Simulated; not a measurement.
Crystal: BaZn2As2.

```xyz
5
Lattice="-2.0538 2.0538 6.8110 2.0538 -2.0538 6.8110 2.0538 2.0538 -6.8110" Properties=species:S:1:pos:R:3 pbc="T T T"
Ba    0.0000    0.0000    0.0000
As    0.0000    0.0000    4.9228
As    0.0000    0.0000    8.6991
Zn    2.0538    0.0000    3.4055
Zn    0.0000    2.0538    3.4055
```

The cell is a database's computed one.

* Program: an electronic-structure code
* Task: relaxation of cell and atoms
* Functional: PBEsol
* Dispersion: D4
* Potentials or basis: built-in PAW
* Cutoff: 420 eV (not typed: the program's choice for these potentials)
* k mesh: 9 × 9 × 9
* Occupations: fermi-dirac, width 0.05 eV
* Spin: no spin polarisation

At the start: volume 22.98 Å³/atom.

How do energy, volume and symmetry change on relaxing?

It ends after 5 steps and the volume is 21.60 Å³/atom (-6.0 %); space group I4/mmm (No. 139, to 0.05 Å).

The path:
| step | energy change (eV) | largest force (eV/Å) | volume (Å³) |
| --- | --- | --- | --- |
| 1 | 0.0000 | 0.2115 | 114.92 |
| 2 | -0.0711 | 0.2568 | 106.73 |
| 3 | -0.0808 | 0.0132 | 108.15 |
| 4 | -0.0810 | 0.0003 | 107.99 |
| 5 | -0.0793 | 0.0001 | 107.99 |

Final structure:
```
Ba As Zn
1.0
    -2.02355    2.02355    6.59329
     2.02355   -2.02355    6.59329
     2.02355    2.02355   -6.59329
Ba As Zn
1 2 2
Cartesian
  0.0000 0.0000 0.0000
  0.0000 0.0000 4.8273
  0.0000 0.0000 8.3593
  2.0235 0.0000 3.2966
  0.0000 2.0235 3.2966
```

Caveat: the plane-wave basis is chosen anew once the cell has moved, so the energies of steps on either side of that aren't comparable; the PAW data sets come from PBE, with cores solved anew for the run's functional, which leaves a small shift of forces and pressure.

Timing: the PBEsol+D4 cell relaxation behind this (5 atoms in its input) took 33 s of wall time on 2 threads of Intel Xeon Platinum 8488C (Sapphire Rapids), with a peak memory of 0.67 GiB. The command was `dft run input.yaml --threads 2 --pin off --max-ram 5632MiB --backend cpu --events-out ev --progress --plain --runs-dir out`. The host was shared with other jobs. The program was a development build.
